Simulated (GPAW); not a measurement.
Runs of GPAW 26.7.0 on SnPt3. It takes space group Pm-3m (No. 221, cubic). The conventional cell has a = 4.000 Å, b = 4.000 Å, c = 4.000 Å, α = 90.00°, β = 90.00°, γ = 90.00°. Pt (site symmetry 4/mmm) is surrounded by 8 Pt at 2.83 Å and 4 Sn at 2.83 Å. Sn (site symmetry m-3m) is surrounded by 12 Pt at 2.83 Å. 

```csv
task,level,potentials or basis,band path,band points,pressure (GPa),V0 of scaled cells (Å³/atom),B0 (GPa)
band structure,LDA,"the program's PAW data sets (release 1.2.1) made for this functional, pw","GXMGRX,MR",80,-4.3,-,-
equation of state,LDA,"the program's PAW data sets (release 1.2.1) made for this functional, pw",-,-,-,(a),(b)
band structure,PBEsol,"PAW data sets generated in the run's folder for this functional, pw","GXMGRX,MR",80,0.7,-,-
single point,PBEsol,"PAW data sets generated in the run's folder for this functional, pw",-,-,0.7,-,-
equation of state,PBEsol,"PAW data sets generated in the run's folder for this functional, pw",-,-,-,16.05,228
```

Alike in all rows: no spin polarisation; cell as given; k mesh 7 × 7 × 7; cutoff (eV) 600; smearing fermi-dirac 0.05 eV.

Task: Estimate the missing entries.

Result: (a) 15.71; (b) 243.

Wall times with 4 atoms in the input: PBEsol single point, 98 s; LDA band structure, 2.9 min; PBEsol band structure, 3.3 min; LDA equation of state, 7.8 min; PBEsol equation of state, 8.4 min. They ran on one thread of Intel Xeon at 2.7 GHz. The times give a sense of scale, and aren't a controlled comparison. The hosts were shared with other jobs.
